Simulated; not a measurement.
**SnP: energy and pressure over a range of volumes**

Aim: scale the cell of SnP up and down at fixed shape and fractional positions, and get the equilibrium volume and bulk modulus with LAPW, PAW and all-electron datasets made for the crystal.

Program: an electronic-structure code. Level of theory: DFT r²SCAN, scalar-relativistic. These are calculated values, not measurements.

## (1) The system as given

It takes space group I4mm (No. 107, tetragonal). Conventional cell: a = 3.841 Å, b = 3.841 Å, c = 6.070 Å, α = 90.00°, β = 90.00°, γ = 90.00°. Around Sn (site symmetry 4mm) lie 5 P at 2.61 to 2.75 Å. Around P (site symmetry 4mm) lie 5 Sn at 2.61 to 2.75 Å.

As a file:

```cif
data_structure
_symmetry_space_group_name_H-M 'I4mm'
_symmetry_Int_Tables_number 107
_cell_length_a 3.8407
_cell_length_b 3.8407
_cell_length_c 6.0701
_cell_angle_alpha 90.000
_cell_angle_beta 90.000
_cell_angle_gamma 90.000
_cell_volume 89.54
loop_
_atom_site_label
_atom_site_type_symbol
_atom_site_symmetry_multiplicity
_atom_site_Wyckoff_symbol
_atom_site_fract_x
_atom_site_fract_y
_atom_site_fract_z
_atom_site_occupancy
Sn1 Sn 2 a 0.00000 0.00000 0.00061 1
P1 P 2 a 0.50000 0.50000 0.07139 1
```

The file gives the conventional cell by its symmetry; the runs use the cell typed in the input.

Structure from a Materials Project entry, not relaxed further.

Atoms are numbered in the order of the input: Sn1, P2.

## (2) Volume × 0.95, LAPW

Contents of input.yaml:

```yaml
crystal:
  lattice:
    - [-1.8877878179, 1.8877878179, 2.9835897933]
    - [1.8877878179, -1.8877878179, 2.9835897933]
    - [1.8877878179, 1.8877878179, -2.9835897933]
  atoms:
    - { symbol: Sn, position: [0.0006089, 0.0006089, 0.0] }
    - { symbol: P, position: [0.5713921, 0.5713921, 0.0] }
kpoints:
  mp_grid: { grid: [12, 12, 12] }
scf:
  occupations: { method: fermi_dirac, width: 0.08 }
hamiltonian:
  xc: r2scan
  pseudopotentials: { kind: all_electron, lapw: { basis_error: 0.0005 } }
output:
  forces: true
  stress: true
  eigenvalues: true
```

The program printed, shortened:

```text
LAPW: plane waves up to 8.239 Å⁻¹, error target 5.0e-4 eV per atom; small_component_spin mean_spin; P in spheres of 1.123 Å, 13 of its electrons in bands, Dirac shells []; Sn in spheres of 1.439 Å, 22 of its electrons in bands, Dirac shells []
[...]
Pseudopotentials: kind: all_electron
Pseudopotential: Sn, LAPW, valence charge 22, Koelling and Harmon's equation, gaussian nucleus
Pseudopotential: P, LAPW, valence charge 13, Koelling and Harmon's equation, gaussian nucleus
Functional definition: r2SCAN
[...]
Crystal: 2 atoms, lattice volume = 42.531 Å³
Basis set: ecut = 258.60222900123057 eV, 395 PW (Γ), FFT grids on a1+a3, a2+a3, a3, exchange–correlation at level 3
Bands: 22, of which v1, the nominal top of the filled ones, is band 18 counted from 1 (17 counted from 0)
Symmetry: 8 space group operations
Space group: I4mm (ITA 107), of the structure as read, at distance tolerance 3.5e-5 Å
k-points: 163 of 1728 (time reversal used)
[...]
SCF iter   1: F=—  HF=-177425.529240 eV  |F-HF|=—  |Δ(HF+E_count)|=         —  Δρ=2.93e-2  dr2=6.12e-1  dr2_τ=9.98e-2  ethr=1.75e-3  ⟨swp⟩=2.0  Hψ=23725  notcnv=0
[...]
the basis was enlarged: its passes take 3.1 MiB over the memory plan, 1 of 1 planned eigensolver slots
[...]
SCF iter   9: F=-177425.486393 eV  HF=-177425.486393 eV  |F-HF|=1.87e-8  |Δ(HF+E_count)|=   8.04e-8  Δρ=1.01e-5  dr2=5.84e-8  dr2_τ=5.71e-8  ethr=1.03e-9  ⟨swp⟩=2.1  Hψ=9746  notcnv=0
[...]
SCF converged after 9 iterations
Free energy (F): -177425.486393 eV
[...]
E sigma→0 (E₀):  -177425.481692 eV
Entropy (-TS):   -0.009403 eV (-4.701 meV/atom)
Fermi energy:    12.955894 eV
[...]
--- Forces (eV/Å), atoms counted from 1 ---
  atom   1  Sn     0.00000000    -0.00000000     0.16707209
  atom   2  P     -0.00000000    -0.00000000    -0.16704671
[...]
--- Stress (GPa, compression-positive) ---
        4.265640       0.000000      -0.000000
        0.000000       4.265640       0.000000
       -0.000000       0.000000       4.034940
  P = ⅓ Tr σ = 4.1887 GPa (41.887 kbar)
--- Band table (eV; the first three rows and the last of 163) ---
  k-point 0: bands = ["-160.0555", "-120.3660", "-108.5514", "-108.5514", "-108.5339", "-75.1222", "-75.1222", "-75.1212", "-9.6123", "-9.5945", "-9.5830", "-9.5690", "-9.5690", "-1.3136", "11.0611", "11.0611", "11.4406", "11.5949", "16.9826", "17.8407", "17.8407", "18.3173"]
[...]
```

Wall time 51 s (1 thread, shared host).

Result: pressure 4.19 GPa; no gap; largest force 0.167 eV/Å.

## (3) Volume × 0.95, PAW

input.yaml: that of step 2 with these lines changed.

```diff
@@ -14,3 +14,3 @@
   xc: r2scan
-  pseudopotentials: { kind: all_electron, lapw: { basis_error: 0.0005 } }
+  pseudopotentials: { kind: paw }
 output:
@@ -19 +19,2 @@
   eigenvalues: true
+  efg: { contact_densities: true }
```

The program printed, shortened:

```text
Sn: output.efg is read without spin–orbit coupling, which moves field gradients at and beside such atoms by some per cent and up to a factor of two; PAW files take it under magnetization.noncollinear and magnetization.spin_orbit
[...]
Pseudopotentials: kind: paw
Pseudopotential: Sn, paw, valence charge 14, recommended cutoff 500 eV (meta_gga)
Pseudopotential: P, paw, valence charge 5, recommended cutoff 500 eV (meta_gga)
[... 1 set-up line as earlier in the session ...]
[...]
Crystal: 2 atoms, lattice volume = 42.531 Å³
Basis set: ecut = 500 eV, 1079 PW (Γ), exchange–correlation on 120×120×120 points (64 copies of the dense FFT grid, shifted against one another)
Bands: 14, of which v1, the nominal top of the filled ones, is band 10 counted from 1 (9 counted from 0)
[... 2 set-up lines as earlier in the session ...]
[...]
--- Forces (eV/Å), atoms counted from 1 ---
  atom   1  Sn     0.00000000     0.00000000     0.16769275
  atom   2  P     -0.00000000     0.00000000    -0.16770905
[...]
--- Stress (GPa, compression-positive) ---
        4.266041       0.000000      -0.000000
        0.000000       4.266041       0.000000
       -0.000000      -0.000000       4.043139
  P = ⅓ Tr σ = 4.1917 GPa (41.917 kbar)
--- PAW observables at the nuclei: V_zz in 10²¹ V/m², potentials from the cell's mean, atoms counted from 1 ---
  atom   1  Sn V_zz =    -3.085304   η = 0.0000   by run symmetry: allowed
            electrostatic potential = -8173.878625 V   contact ρ = 1235602.864240 e/Å³
  atom   2  P  V_zz =    -2.005077   η = 0.0000   by run symmetry: allowed
            electrostatic potential = -1497.699039 V   contact ρ = 15998.422482 e/Å³
--- Band table (eV; the first three rows and the last of 163) ---
  k-point 0: bands = ["-11.9447", "-11.9258", "-11.9157", "-11.9003", "-11.9003", "-3.6590", "8.7181", "8.7181", "9.1003", "9.2513", "14.6372", "15.4958", "15.4958", "15.9744"]
[...]
```

Wall time 18 s (1 thread, shared host).

In short: pressure 4.19 GPa; no gap; largest force 0.168 eV/Å; Vzz Sn1 -3.09 (η = 0.00), P2 -2.01 (η = 0.00) (10²¹ V/m²).

## (4) Volume × 0.95, crystal datasets

input.yaml: that of step 3 with these lines changed.

```diff
@@ -14,3 +14,3 @@
   xc: r2scan
-  pseudopotentials: { kind: paw }
+  pseudopotentials: { kind: all_electron, datasets: crystal }
 output:
```

The program printed, shortened:

```text
[...]
Sn: output.efg is read without spin–orbit coupling, which moves field gradients at and beside such atoms by some per cent and up to a factor of two; PAW files take it under magnetization.noncollinear and magnetization.spin_orbit
[...]
[... 1 set-up line as earlier in the session ...]
Pseudopotential: Sn, paw, valence charge 14, recommended cutoff 260 eV (normal), Koelling and Harmon's equation, gaussian nucleus
Pseudopotential: P, paw, valence charge 5, recommended cutoff 260 eV (normal), Koelling and Harmon's equation, gaussian nucleus
[... 1 set-up line as earlier in the session ...]
[...]
Crystal: 2 atoms, lattice volume = 42.531 Å³
Basis set: ecut = 260 eV, 411 PW (Γ), exchange–correlation on 90×90×90 points (27 copies of the dense FFT grid, shifted against one another)
Bands: 14, of which v1, the nominal top of the filled ones, is band 10 counted from 1 (9 counted from 0)
[... 1 set-up line as earlier in the session ...]
[...]
--- Forces (eV/Å), atoms counted from 1 ---
  atom   1  Sn     0.00000000     0.00000000     0.16729742
  atom   2  P     -0.00000000     0.00000000    -0.16733862
[...]
--- Stress (GPa, compression-positive) ---
        4.263930      -0.000000      -0.000000
       -0.000000       4.263930       0.000000
       -0.000000       0.000000       4.034281
  P = ⅓ Tr σ = 4.1874 GPa (41.874 kbar)
--- PAW observables at the nuclei: V_zz in 10²¹ V/m², potentials from the cell's mean, atoms counted from 1 ---
  atom   1  Sn V_zz =    -3.196369   η = 0.0000   by run symmetry: allowed
            electrostatic potential = -8173.694476 V   contact ρ = 1234230.371996 e/Å³
  atom   2  P  V_zz =    -2.024774   η = 0.0000   by run symmetry: allowed
            electrostatic potential = -1498.243937 V   contact ρ = 16006.728831 e/Å³
--- Band table (eV; the first three rows and the last of 163) ---
  k-point 0: bands = ["-9.6118", "-9.5940", "-9.5825", "-9.5685", "-9.5685", "-1.3135", "11.0611", "11.0611", "11.4406", "11.5949", "16.9827", "17.8408"]
[...]
```

It took 37 s on 1 thread, shared host.

Result: pressure 4.19 GPa; no gap; largest force 0.167 eV/Å; Vzz Sn1 -3.20 (η = 0.00), P2 -2.02 (η = 0.00) (10²¹ V/m²).

## (5) Volume × 0.975, LAPW

Contents of input.yaml:

```yaml
crystal:
  lattice:
    - [-1.9042041881, 1.9042041881, 3.0095353547]
    - [1.9042041881, -1.9042041881, 3.0095353547]
    - [1.9042041881, 1.9042041881, -3.0095353547]
  atoms:
    - { symbol: Sn, position: [0.0006089, 0.0006089, 0.0] }
    - { symbol: P, position: [0.5713921, 0.5713921, 0.0] }
kpoints:
  mp_grid: { grid: [12, 12, 12] }
scf:
  occupations: { method: fermi_dirac, width: 0.08 }
hamiltonian:
  xc: r2scan
  pseudopotentials: { kind: all_electron, lapw: { basis_error: 0.0005 } }
output:
  forces: true
  stress: true
  eigenvalues: true
```

The program printed, shortened:

```text
LAPW: plane waves up to 8.144 Å⁻¹, error target 5.0e-4 eV per atom; small_component_spin mean_spin; P in spheres of 1.131 Å, 13 of its electrons in bands, Dirac shells []; Sn in spheres of 1.452 Å, 22 of its electrons in bands, Dirac shells []
[...]
[... 4 set-up lines as earlier in the session ...]
[...]
Crystal: 2 atoms, lattice volume = 43.650 Å³
Basis set: ecut = 252.69343332234237 eV, 371 PW (Γ), FFT grids on a1+a3, a2+a3, a3, exchange–correlation at level 3
Bands: 22, of which v1, the nominal top of the filled ones, is band 18 counted from 1 (17 counted from 0)
[... 2 set-up lines as earlier in the session ...]
[...]
the basis was enlarged: its passes take 2.9 MiB over the memory plan, 1 of 1 planned eigensolver slots
[...]
SCF iter   9: F=-177425.507296 eV  HF=-177425.507296 eV  |F-HF|=1.24e-8  |Δ(HF+E_count)|=   9.51e-8  Δρ=1.05e-5  dr2=6.57e-8  dr2_τ=5.23e-8  ethr=1.09e-9  ⟨swp⟩=2.1  Hψ=9744  notcnv=0
[...]
SCF converged after 9 iterations
Free energy (F): -177425.507296 eV
[...]
E sigma→0 (E₀):  -177425.502295 eV
Entropy (-TS):   -0.010002 eV (-5.001 meV/atom)
Fermi energy:    12.471572 eV
[...]
--- Forces (eV/Å), atoms counted from 1 ---
  atom   1  Sn     0.00000000    -0.00000000     0.08902296
  atom   2  P     -0.00000000    -0.00000000    -0.08899604
[...]
--- Stress (GPa, compression-positive) ---
        1.792039       0.000000      -0.000000
        0.000000       1.792039       0.000000
       -0.000000       0.000000       1.989214
  P = ⅓ Tr σ = 1.8578 GPa (18.578 kbar)
--- Band table (eV; the first three rows and the last of 163) ---
[... band rows left out ...]
[...]
```

It took 50 s on 1 thread, shared host.

In short: pressure 1.86 GPa; no gap; largest force 0.089 eV/Å.

## (6) Volume × 0.975, PAW

input.yaml: that of step 5 with these lines changed.

```diff
@@ -14,3 +14,3 @@
   xc: r2scan
-  pseudopotentials: { kind: all_electron, lapw: { basis_error: 0.0005 } }
+  pseudopotentials: { kind: paw }
 output:
@@ -19 +19,2 @@
   eigenvalues: true
+  efg: { contact_densities: true }
```

The program printed, shortened:

```text
Sn: output.efg is read without spin–orbit coupling, which moves field gradients at and beside such atoms by some per cent and up to a factor of two; PAW files take it under magnetization.noncollinear and magnetization.spin_orbit
[...]
[... 4 set-up lines as earlier in the session ...]
[...]
Crystal: 2 atoms, lattice volume = 43.650 Å³
Basis set: ecut = 500 eV, 1087 PW (Γ), exchange–correlation on 120×120×120 points (64 copies of the dense FFT grid, shifted against one another)
Bands: 14, of which v1, the nominal top of the filled ones, is band 10 counted from 1 (9 counted from 0)
[... 2 set-up lines as earlier in the session ...]
[...]
--- Forces (eV/Å), atoms counted from 1 ---
  atom   1  Sn     0.00000000     0.00000000     0.08964948
  atom   2  P     -0.00000000     0.00000000    -0.08967398
[...]
--- Stress (GPa, compression-positive) ---
        1.790895       0.000000      -0.000000
        0.000000       1.790895       0.000000
       -0.000000      -0.000000       1.995990
  P = ⅓ Tr σ = 1.8593 GPa (18.593 kbar)
--- PAW observables at the nuclei: V_zz in 10²¹ V/m², potentials from the cell's mean, atoms counted from 1 ---
  atom   1  Sn V_zz =    -3.140781   η = 0.0000   by run symmetry: allowed
            electrostatic potential = -8173.414106 V   contact ρ = 1235605.249535 e/Å³
  atom   2  P  V_zz =    -2.087781   η = 0.0000   by run symmetry: allowed
            electrostatic potential = -1497.227581 V   contact ρ = 15998.746218 e/Å³
--- Band table (eV; the first three rows and the last of 163) ---
  k-point 0: bands = ["-12.3150", "-12.2988", "-12.2889", "-12.2751", "-12.2751", "-3.8299", "8.3673", "8.3673", "8.5032", "8.8767", "14.1766", "15.0709", "15.0709", "15.6193"]
[...]
```

It took 18 s on 1 thread, shared host.

Result: pressure 1.86 GPa; no gap; largest force 0.090 eV/Å; Vzz Sn1 -3.14 (η = 0.00), P2 -2.09 (η = 0.00) (10²¹ V/m²).

## (7) Volume × 1.025, LAPW

Contents of input.yaml:

```yaml
crystal:
  lattice:
    - [-1.9362135983, 1.9362135983, 3.0601252296]
    - [1.9362135983, -1.9362135983, 3.0601252296]
    - [1.9362135983, 1.9362135983, -3.0601252296]
  atoms:
    - { symbol: Sn, position: [0.0006089, 0.0006089, 0.0] }
    - { symbol: P, position: [0.5713921, 0.5713921, 0.0] }
kpoints:
  mp_grid: { grid: [12, 12, 12] }
scf:
  occupations: { method: fermi_dirac, width: 0.08 }
hamiltonian:
  xc: r2scan
  pseudopotentials: { kind: all_electron, lapw: { basis_error: 0.0005 } }
output:
  forces: true
  stress: true
  eigenvalues: true
```

The program printed, shortened:

```text
LAPW: plane waves up to 7.965 Å⁻¹, error target 5.0e-4 eV per atom; small_component_spin mean_spin; P in spheres of 1.148 Å, 13 of its electrons in bands, Dirac shells []; Sn in spheres of 1.478 Å, 22 of its electrons in bands, Dirac shells []
[...]
[... 4 set-up lines as earlier in the session ...]
[...]
Crystal: 2 atoms, lattice volume = 45.889 Å³
Basis set: ecut = 241.71010681099358 eV, 371 PW (Γ), FFT grids on a1+a3, a2+a3, a3, exchange–correlation at level 3
Bands: 22, of which v1, the nominal top of the filled ones, is band 18 counted from 1 (17 counted from 0)
[... 1 set-up line as earlier in the session ...]
Space group: I4mm (ITA 107), of the structure as read, at distance tolerance 3.6e-5 Å
[...]
the basis was enlarged: its passes take 3.5 MiB over the memory plan, 1 of 1 planned eigensolver slots
[...]
SCF iter   9: F=-177425.505726 eV  HF=-177425.505726 eV  |F-HF|=6.20e-9  |Δ(HF+E_count)|=   1.06e-7  Δρ=1.09e-5  dr2=7.70e-8  dr2_τ=3.83e-8  ethr=1.15e-9  ⟨swp⟩=2.0  Hψ=9750  notcnv=0
[...]
SCF converged after 9 iterations
Free energy (F): -177425.505726 eV
[...]
E sigma→0 (E₀):  -177425.500132 eV
Entropy (-TS):   -0.011189 eV (-5.595 meV/atom)
Fermi energy:    11.565978 eV
[...]
--- Forces (eV/Å), atoms counted from 1 ---
  atom   1  Sn     0.00000000    -0.00000000    -0.05121542
  atom   2  P     -0.00000000     0.00000000     0.05124419
[...]
--- Stress (GPa, compression-positive) ---
       -2.207495       0.000000      -0.000000
        0.000000      -2.207495      -0.000000
       -0.000000      -0.000000      -1.275617
  P = ⅓ Tr σ = -1.8969 GPa (-18.969 kbar)
--- Band table (eV; the first three rows and the last of 163) ---
[... band rows left out ...]
[...]
```

Wall time 52 s (1 thread, shared host).

Read from it: pressure -1.90 GPa; no gap; largest force 0.051 eV/Å.

## (8) Volume × 1.025, PAW

input.yaml: that of step 7 with these lines changed.

```diff
@@ -14,3 +14,3 @@
   xc: r2scan
-  pseudopotentials: { kind: all_electron, lapw: { basis_error: 0.0005 } }
+  pseudopotentials: { kind: paw }
 output:
@@ -19 +19,2 @@
   eigenvalues: true
+  efg: { contact_densities: true }
```

The program printed, shortened:

```text
Sn: output.efg is read without spin–orbit coupling, which moves field gradients at and beside such atoms by some per cent and up to a factor of two; PAW files take it under magnetization.noncollinear and magnetization.spin_orbit
[...]
[... 4 set-up lines as earlier in the session ...]
[...]
Crystal: 2 atoms, lattice volume = 45.889 Å³
Basis set: ecut = 500 eV, 1167 PW (Γ), exchange–correlation on 120×120×120 points (64 copies of the dense FFT grid, shifted against one another)
Bands: 14, of which v1, the nominal top of the filled ones, is band 10 counted from 1 (9 counted from 0)
[... 2 set-up lines as earlier in the session ...]
[...]
--- Forces (eV/Å), atoms counted from 1 ---
  atom   1  Sn     0.00000000     0.00000000    -0.05056336
  atom   2  P     -0.00000000    -0.00000000     0.05051671
[...]
--- Stress (GPa, compression-positive) ---
       -2.210988      -0.000000      -0.000000
       -0.000000      -2.210988      -0.000000
       -0.000000       0.000000      -1.270301
  P = ⅓ Tr σ = -1.8974 GPa (-18.974 kbar)
--- PAW observables at the nuclei: V_zz in 10²¹ V/m², potentials from the cell's mean, atoms counted from 1 ---
  atom   1  Sn V_zz =    -3.294077   η = 0.0000   by run symmetry: allowed
            electrostatic potential = -8172.549215 V   contact ρ = 1235610.094881 e/Å³
  atom   2  P  V_zz =    -2.277221   η = 0.0000   by run symmetry: allowed
            electrostatic potential = -1496.357549 V   contact ρ = 15999.389000 e/Å³
--- Band table (eV; the first three rows and the last of 163) ---
  k-point 0: bands = ["-13.0095", "-12.9986", "-12.9889", "-12.9775", "-12.9775", "-4.1487", "7.3801", "7.7172", "7.7172", "8.2011", "13.3162", "14.2691", "14.2691", "14.9582"]
[...]
```

Run time: 17 s. Hardware: 1 thread, shared host.

Read from it: pressure -1.90 GPa; no gap; largest force 0.051 eV/Å; Vzz Sn1 -3.29 (η = 0.00), P2 -2.28 (η = 0.00) (10²¹ V/m²).

## (9) Volume × 1.05, LAPW

Contents of input.yaml:

```yaml
crystal:
  lattice:
    - [-1.9518288984, 1.9518288984, 3.0848047246]
    - [1.9518288984, -1.9518288984, 3.0848047246]
    - [1.9518288984, 1.9518288984, -3.0848047246]
  atoms:
    - { symbol: Sn, position: [0.0006089, 0.0006089, 0.0] }
    - { symbol: P, position: [0.5713921, 0.5713921, 0.0] }
kpoints:
  mp_grid: { grid: [12, 12, 12] }
scf:
  occupations: { method: fermi_dirac, width: 0.08 }
hamiltonian:
  xc: r2scan
  pseudopotentials: { kind: all_electron, lapw: { basis_error: 0.0005 } }
output:
  forces: true
  stress: true
  eigenvalues: true
```

The program printed, shortened:

```text
LAPW: plane waves up to 7.880 Å⁻¹, error target 5.0e-4 eV per atom; small_component_spin mean_spin; P in spheres of 1.157 Å, 13 of its electrons in bands, Dirac shells []; Sn in spheres of 1.491 Å, 22 of its electrons in bands, Dirac shells []
[...]
[... 4 set-up lines as earlier in the session ...]
[...]
Crystal: 2 atoms, lattice volume = 47.008 Å³
Basis set: ecut = 236.60583958459887 eV, 371 PW (Γ), FFT grids on a1+a3, a2+a3, a3, exchange–correlation at level 3
Bands: 22, of which v1, the nominal top of the filled ones, is band 18 counted from 1 (17 counted from 0)
[... 2 set-up lines as earlier in the session ...]
[...]
the basis was enlarged: its passes take 3.0 MiB over the memory plan, 1 of 1 planned eigensolver slots
[...]
SCF iter   9: F=-177425.487066 eV  HF=-177425.487066 eV  |F-HF|=3.20e-9  |Δ(HF+E_count)|=   1.09e-7  Δρ=1.10e-5  dr2=8.18e-8  dr2_τ=3.16e-8  ethr=1.17e-9  ⟨swp⟩=2.0  Hψ=9768  notcnv=0
[...]
SCF converged after 9 iterations
Free energy (F): -177425.487066 eV
[...]
E sigma→0 (E₀):  -177425.481219 eV
Entropy (-TS):   -0.011694 eV (-5.847 meV/atom)
Fermi energy:    11.142972 eV
[...]
--- Forces (eV/Å), atoms counted from 1 ---
  atom   1  Sn     0.00000000     0.00000000    -0.11386398
  atom   2  P     -0.00000000     0.00000000     0.11389335
[...]
--- Stress (GPa, compression-positive) ---
       -3.816959       0.000000      -0.000000
        0.000000      -3.816959      -0.000000
       -0.000000      -0.000000      -2.586842
  P = ⅓ Tr σ = -3.4069 GPa (-34.069 kbar)
--- Band table (eV; the first three rows and the last of 163) ---
[... band rows left out ...]
[...]
```

It took 49 s on 1 thread, shared host.

Result: pressure -3.41 GPa; no gap; largest force 0.114 eV/Å.

(Continued in part 2 of 2.)
